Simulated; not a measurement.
Crystal: I.

```
I
1.0
     2.53835   -3.70662    0.00000
     2.53835    3.70662    0.00000
    -1.62087    0.00000    2.38110
I
1
Direct
  0.50000 0.50000 0.50000
```

- Program: an electronic-structure code
- Task: relaxation of cell and atoms
- Functional: LDA
- Potentials or basis: all-electron LAPW, scalar-relativistic
- Basis error allowed: 0.001 eV/atom
- k mesh: 7 × 7 × 11
- Occupations: fermi-dirac, width 0.05 eV
- Spin: no spin polarisation

At the start: volume 44.81 Å³/atom.

How do energy, volume and symmetry change on relaxing?

Over 12 steps the energy falls by 116.5 meV/atom and the volume is 35.53 Å³/atom (-20.7 %); space group C2/m (No. 12, to 0.05 Å).

The path:
| step | energy change (eV) | largest force (eV/Å) | volume (Å³) |
| --- | --- | --- | --- |
| 1 | 0.0000 | 0.0000 | 44.81 |
| 2 | -0.0193 | 0.0000 | 42.02 |
| 3 | -0.0431 | 0.0000 | 38.58 |
| 4 | -0.0647 | 0.0000 | 35.93 |
| 5 | -0.0835 | 0.0000 | 34.41 |
| 6 | -0.1012 | 0.0000 | 34.60 |
| 7 | -0.1019 | 0.0000 | 34.73 |
| 8 | -0.1140 | 0.0000 | 35.58 |
| 9 | -0.1152 | 0.0000 | 35.52 |
| 10 | -0.1154 | 0.0000 | 35.51 |
| 11 | -0.1154 | 0.0000 | 35.53 |
| 12 | -0.1165 | 0.0000 | 35.53 |

Final structure:
```
I
1.0
     2.19270   -3.56655   -0.35658
     2.19270    3.56655   -0.35658
    -1.73465    0.00000    2.55347
I
1
Direct
  0.50000 0.50000 0.50000
```

Caveat: the volume moved by over 15 %.

Timing: the LDA cell relaxation behind this took 2.1 min (wall time) on one thread of Arm Neoverse V2, with a peak memory of 0.41 GiB. The command was `dft run input.yaml --threads 1 --pin off --max-ram 3072MiB --backend cpu --events-out ev --progress --plain --runs-dir out`. The host was shared, and the program was a development build.
